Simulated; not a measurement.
Set up this calculation, as the native input.

| Quantity | Value |
| --- | --- |
| Task | single point |
| Functional | PBE |
| Potentials or basis | built-in PAW |
| Cutoff | 420 eV (not typed: the program's choice for these potentials) |
| k mesh | 10 × 10 × 6 |
| Occupations | fermi-dirac, width 0.05 eV |
| Spin | no spin polarisation |

Crystal: TiAu.

```
Au Ti
1.0
     2.98648    0.00000    0.00000
    -1.49324    2.58636    0.00000
     0.00000    0.00000    4.55402
Au Ti
1 1
Direct
  0.32064 0.65722 0.50385
  0.01452 0.01342 0.99395
```

The cell comes from a database or a generator and needn't be the stable form of this composition.

The cell isn't the ideal one: atoms moved at random, drawn with an rms of 0.05 Å.

One way to write it, as run:

input.yaml

```yaml
crystal:
  lattice:
    - [2.9864759274, 0.0, 0.0]
    - [-1.4932379637, 2.5863640209, 0.0]
    - [0.0, 0.0, 4.554018]
  atoms:
    - { symbol: Au, position: [0.320638, 0.657225, 0.503852] }
    - { symbol: Ti, position: [0.014523, 0.013419, -0.006051] }
hamiltonian:
  xc: pbe
  pseudopotentials: { kind: paw }
kpoints:
  mp_grid: { grid: [10, 10, 6] }
scf:
  occupations: { method: fermi_dirac, width: 0.05 }
output:
  forces: true
  stress: true
  eigenvalues: true
```

Potentials or basis: built-in PAW.

Launch:

```console
$ dft run input.yaml --threads 2 --pin off --max-ram 5120MiB --backend cpu --events-out ev --progress --plain --runs-dir out
```

It gave:

- Pressure: -0.9 GPa
- Largest force: 0.304 eV/Å
- Band gap on the k mesh: none (metal or under the smearing width)

Run time: 3.7 s on 2 threads of Intel(R) Xeon(R) 6975P-C (Granite Rapids) (shared host), peak memory 0.56 GiB.
